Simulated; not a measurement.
The system is SnS.

```
Sn S
1.0
     0.00000    3.26514    3.26514
     3.26514    0.00000    3.26514
     3.26514    3.26514    0.00000
Sn S
1 1
Direct
  0.00000 0.00000 0.00000
  0.25000 0.25000 0.25000
```

Measurements of this composition are mostly on another form, of space group No. 62.

Base run:

```yaml
Program: an electronic-structure code
Functional: PBE0
Potentials_or_basis: built-in PAW
Cutoff: "420 eV (not typed: the program's choice for these potentials)"
k_mesh: 6 × 6 × 6
Occupations: fermi-dirac, width 0.05 eV
Spin: no spin polarisation
```

Its results: band gap on the k mesh 1.35 eV, indirect (least direct gap 1.85 eV); pressure -0.6 GPa.

Problem. The run is repeated on the same cell with these changes: functional from PBE0 to HSE06. What comes out?

Solution. Band gap on the k mesh 0.72 eV, indirect (least direct gap 1.19 eV); pressure -0.6 GPa.

Caveats: the k mesh misses the band edges, so the gap on the mesh is wider than the one along the path; spin-orbit coupling is left out, which moves the levels of the heavy elements; the PAW data sets come from PBE, with cores solved anew for the run's functional, which leaves a small shift of forces and pressure; the thresholds are loose for stress.

Wall times with 2 atoms in the input: HSE06 band structure, 60 s; PBE0 band structure, 60 s. They ran on one NVIDIA H100 GPU, with 2 threads of AMD EPYC 7R13 (Zen 3). Each time covers all that its run computed. The hosts were shared, so the times are rough. The program was a development build.
